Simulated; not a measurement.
AgAu under changes of volume

One of the cells (17.408 Å³/atom); the others are scaled copies at fixed shape and fractional positions:

```
CELL_PARAMETERS angstrom
1.45759 0.84154 4.73064
-1.45759 0.84154 4.73064
0.00000 -1.68308 4.73064
ATOMIC_POSITIONS crystal
Au 0.50000 0.50000 0.50000
Ag 0.00000 0.00000 0.00000
```

The cell comes from a database or a generator and needn't be the stable form of this composition.

| Quantity | Value |
| --- | --- |
| Program | unnamed code |
| Functional | PBE |
| Potentials or basis | built-in PAW |
| Cutoff | 420 eV (not typed: the program's choice for these potentials) |
| k mesh | 11 × 11 × 11 |
| Occupations | fermi-dirac, width 0.05 eV |
| Spin | no spin polarisation |

```csv
volume (Å³/atom),energy over the lowest point (meV/atom),pressure (GPa)
16.364,?,?
16.712,30.05,9.2
17.060,13.71,5.9
17.408,3.97,3.1
17.756,0.00,0.6
18.104,1.08,-1.6
18.453,6.60,-3.5
```

Problem. What does the run at 16.364 Å³/atom give?

Solution. Energy over the lowest point 53.92 meV/atom; pressure 12.9 GPa.

Worked out: A Birch-Murnaghan fit of order 3 (a polynomial in V^(-2/3)) to the other rows has its minimum at 17.85 Å³/atom with B0 = V·E''(V) = 115 GPa and B' = 5.9 at fixed shape and positions, which overstates the stiffness. It gives 53.92 meV/atom at 16.364 Å³/atom, against the run's 53.92, and -dE/dV = 12.9 GPa, against 12.9.

Energies are extrapolated to zero smearing.

Time and hardware: 7 timed runs behind this (PBE single point; inputs of 2 atoms) took 3 to 4.9 s of wall time each (median 4.7 s), on one thread of Intel Xeon at 2.3 GHz. Launch command: `dft run input.yaml --threads 1 --pin off --max-ram 3584MiB --backend cpu --events-out ev --progress --plain --runs-dir out`. The hosts were shared, and the program was a development build.
